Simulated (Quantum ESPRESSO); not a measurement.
**MgS (Niningerite) in Quantum ESPRESSO: the effect of target pressure**

MgS (Niningerite):

```
CELL_PARAMETERS angstrom
0.00000 2.60165 2.60165
2.60165 0.00000 2.60165
2.60165 2.60165 0.00000
ATOMIC_POSITIONS crystal
S 0.50000 0.50000 0.50000
Mg 0.00000 0.00000 0.00000
```

Alike in all runs:

- Program: Quantum ESPRESSO 7.5
- Task: phonons
- Functional: LDA
- Potentials or basis: PseudoDojo 0.4.1 SR LDA standard
- Cutoff: 1143 eV
- Density cutoff: 4572 eV
- k mesh: 6 × 6 × 6, shifted
- Occupations: fermi-dirac, width 0.05 eV
- Spin: no spin polarisation

Each run relaxes the cell or the atoms first.

| target pressure | relaxed volume (Å³/atom) | dielectric constant (mean) | highest phonon frequency (cm⁻¹) |
| --- | --- | --- | --- |
| 0 GPa | 16.89 | 5.60 | 252 |
| 5 GPa | 16.01 | 5.62 | 289 |
| 10 GPa | 15.31 | 5.65 | 320 |
| 20 GPa | 14.25 | 5.73 | 372 |
| 40 GPa | ? | ? | ? |

Task: What does the run with target pressure 40 GPa give?

Result: Relaxed volume 12.83 Å³/atom; dielectric constant 5.92 mean; highest phonon frequency 450 cm⁻¹.

Worked out: In Murnaghan's law V^(-B') rises as a straight line in P. The other rows fit best with B' = 3.7, V0 = 16.89 Å³/atom and B0 = 85 GPa, which gives 12.85 Å³/atom at 40 GPa, against the run's 12.83. A parabola through the other rows of the dielectric constant, of slope 0.0158  per GPa there, extrapolates to 5.98 , against the run's 5.92. A parabola through the other rows of the highest phonon frequency, of slope 0.967 cm⁻¹ per GPa there, extrapolates to 425 cm⁻¹, against the run's 450.

Caveats: the cell is more than 3 GPa from zero pressure, which shifts response properties (some runs); the volume moved by over 15 % at a fixed basis, so the end points are rough (some runs).

Timing: 5 timed runs behind this (LDA phonon) took 6.7 to 9.1 min of wall time each (median 6.8 min), on one thread of Arm Neoverse V1. The hosts were shared, so the times are rough.
